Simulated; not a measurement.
The cell comes from COD entry 1537360, which wasn't checked; take it as a given geometry. It differs from other determinations. The listed cell was then made from it by scaling, straining or moving an atom.

TaS₂: DFT, PBE, PAW with the program's default frozen-core files, scalar-relativistic. What sets it apart from a plain run of this crystal: equal xy, yz and zx engineering shear strains of -3 %.

Command: `dft run input.yaml --threads 1 --pin off --max-ram 6144MiB --backend cpu --events-out ev --progress --plain --runs-dir out` The run took 11 s on 1 thread of Arm Neoverse V1, on a shared host, peak memory 0.48 GiB.

```yaml
crystal:
  lattice:
    - [3.3500021206, -0.0502500318, -0.0502500318]
    - [-1.7185188644, 2.9263119551, -0.0183927882]
    - [-0.0879, -0.0879, 5.86]
  atoms:
    - { symbol: Ta, position: [0.0, 0.0, 0.0] }
    - { symbol: S, position: [0.3333333333, 0.6666666667, 0.25] }
    - { symbol: S, position: [0.6666666667, 0.3333333333, 0.75] }
kpoints:
  mp_grid: { grid: [9, 9, 5] }
scf:
  occupations: { method: fermi_dirac, width: 0.03 }
hamiltonian:
  xc: pbe
  pseudopotentials: { kind: paw }
output:
  forces: true
  stress: true
  eigenvalues: true
  efg: { contact_densities: true }
```

Output (standing set-up lines are left out):

```
Crystal: 3 atoms, lattice volume = 56.914 Å³
Basis set: ecut = 420 eV, 1125 PW (Γ), exchange–correlation on 48×48×80 points (8 copies of the dense FFT grid, shifted against one another)
Symmetry: 2 space group operations
Space group: P-1 (ITA 2), of the structure as read, at distance tolerance 3.8e-5 Å
k-points: 203 of 405
SCF iter   1: F=—  HF=-11739.321758 eV  |F-HF|=—  |Δ(HF+E_count)|=         —  Δρ=1.98e-3  dr2=2.05e-3  ethr=1.77e-3  ⟨swp⟩=6.0  Hψ=20352  notcnv=0
preconditioner: auto → LDOS  [metal: Δε(μ)=0.013 eV  Ē_g=8.997 eV  σ=0.030 eV  W_gap=0.11  n_scr=10 (ndim 8)  ℏωp=20.3 eV  f_vac=0.012  D(μ)=1.65/eV (n_scr^D=10)  β→1.0]
SCF iter   2: F=—  HF=-11739.321124 eV  |F-HF|=—  |Δ(HF+E_count)|=   6.34e-4  Δρ=1.21e-3  dr2=2.01e-3  ethr=8.21e-6  ⟨swp⟩=2.3  Hψ=8149  notcnv=0  defer=9
SCF iter   3: F=—  HF=-11739.320577 eV  |F-HF|=—  |Δ(HF+E_count)|=   5.47e-4  Δρ=2.23e-4  dr2=2.20e-5  ethr=8.04e-6  ⟨swp⟩=2.0  Hψ=4763  notcnv=0  defer=9
SCF iter   4: F=—  HF=-11739.320644 eV  |F-HF|=—  |Δ(HF+E_count)|=   6.68e-5  Δρ=5.16e-5  dr2=1.01e-6  ethr=8.81e-8  ⟨swp⟩=2.0  Hψ=5186  notcnv=0  defer=9
iter 5 did not close the SCF: its close was put off for the readings that it lacked (scf_convergence_deferred on its scf_iter line)
SCF iter   5: F=-11739.320644 eV  HF=-11739.320644 eV  |F-HF|=9.97e-9  |Δ(HF+E_count)|=   2.24e-7  Δρ=1.29e-5  dr2=8.29e-8  ethr=4.02e-9  ⟨swp⟩=2.1  Hψ=5268  notcnv=0  defer=9
SCF iter   6: F=-11739.320644 eV  HF=-11739.320644 eV  |F-HF|=3.38e-9  |Δ(HF+E_count)|=   4.08e-8  Δρ=3.14e-6  dr2=6.84e-9  ethr=3.32e-10  ⟨swp⟩=3.2  Hψ=12991  notcnv=0
SCF 1 converged in 6 iterations: F = -11739.320644 eV  dr2 = 6.84e-9
  greatest PAW one-centre occupation: 0.999 electrons in one spin orbital (limit 2), on the Ta atom at site 0 (counted from 0), in its partial waves of l = 0
SCF converged after 6 iterations
Free energy (F): -11739.320644 eV
Harris-Foulkes:  -11739.320644 eV  (|F-HF|=3.38e-9)
Internal energy: -11739.315707 eV  (E = F + TS)
E sigma→0 (E₀):  -11739.318176 eV
Entropy (-TS):   -0.004936 eV (-1.645 meV/atom)
Fermi energy:    10.707624 eV
--- Per-component energies (eV) ---
  E_band       = -185.388051
  E_kinetic    = 584.048858
  E_local      = -1415.676804  (includes V_loc(G=0)·N_el)
  E_nonlocal   = 71.698540
  E_hartree    = 539.697641
  E_xc         = -414.599607
  E_vxc        = -381.458183  (∫ρ·V_xc dr)
  E_paw        = -9597.610279  (= ΣΔE_a)
  E_vpaw       = -123.393186  (= ΣTr[D̂ρ^β])
  E_aug_tail   = 0.000142  (compensation charges beyond the density's cutoff)
  E_ewald      = -1506.874199
  E_smearing   = -0.004936  (= −TS)
  E_closure    = -0.000000  (closes the sum)
  Σ components = -11739.320644   (vs F -11739.320644, Δ=0.00e0)
--- Forces (eV/Å), atoms counted from 1 ---
  atom   1  Ta     0.00000000     0.00000000     0.00000000
  atom   2  S      0.21879331     0.44892516     1.25445818
  atom   3  S     -0.21879331    -0.44892516    -1.25445818
  max |Σ_I F_I| component: 0.00e0 eV/Å
--- Stress (GPa, compression-positive) ---
        6.070738       0.887521       1.845671
        0.887521       9.461396       3.757970
        1.845671       3.757970      12.526174
  P = ⅓ Tr σ = 9.3528 GPa (93.528 kbar)
--- PAW observables at the nuclei: V_zz in 10²¹ V/m², potentials from the cell's mean, atoms counted from 1 ---
  atom   1  Ta V_zz =   -18.604852   η = 0.3353   by run symmetry: allowed
            electrostatic potential = -14488.458338 V   contact ρ = 8154475.164688 e/Å³
  atom   2  S  V_zz =    -2.094951   η = 0.2895   by run symmetry: allowed
            electrostatic potential = -1637.900427 V   contact ρ = 19769.064331 e/Å³
  atom   3  S  V_zz =    -2.094951   η = 0.2895   by run symmetry: allowed
            electrostatic potential = -1637.900427 V   contact ρ = 19769.064331 e/Å³
--- Band table (eV; the first three rows and the last of 203) ---
  k-point 0: bands = ["-58.0091", "-24.5274", "-24.5059", "-24.4569", "-4.4639", "-2.3750", "3.7153", "6.2635", "6.6049", "9.3607", "9.7986", "10.0113", "10.5142", "10.9316", "11.0031", "14.6825", "14.8655"]
  k-point 1: bands = ["-58.0091", "-24.5274", "-24.5059", "-24.4569", "-4.3859", "-2.5366", "4.0582", "6.2758", "6.6121", "8.5364", "9.7411", "9.9641", "10.5099", "10.9252", "11.4892", "14.7952", "15.0309"]
  k-point 2: bands = ["-58.0091", "-24.5275", "-24.5059", "-24.4569", "-4.2306", "-2.8173", "4.7898", "6.2965", "6.6240", "7.3761", "9.6504", "9.9016", "10.4958", "10.9084", "11.9009", "14.9875", "15.3158"]
  k-point 202: bands = ["-57.9961", "-24.7352", "-24.5935", "-24.4596", "-2.8785", "-2.1306", "4.3317", "5.1648", "6.2953", "6.4724", "7.5880", "8.3987", "10.5056", "12.7733", "13.5398", "14.6062", "15.5635"]
```

Spin polarisation is left out, and whether a magnetic state lies lower isn't shown here.
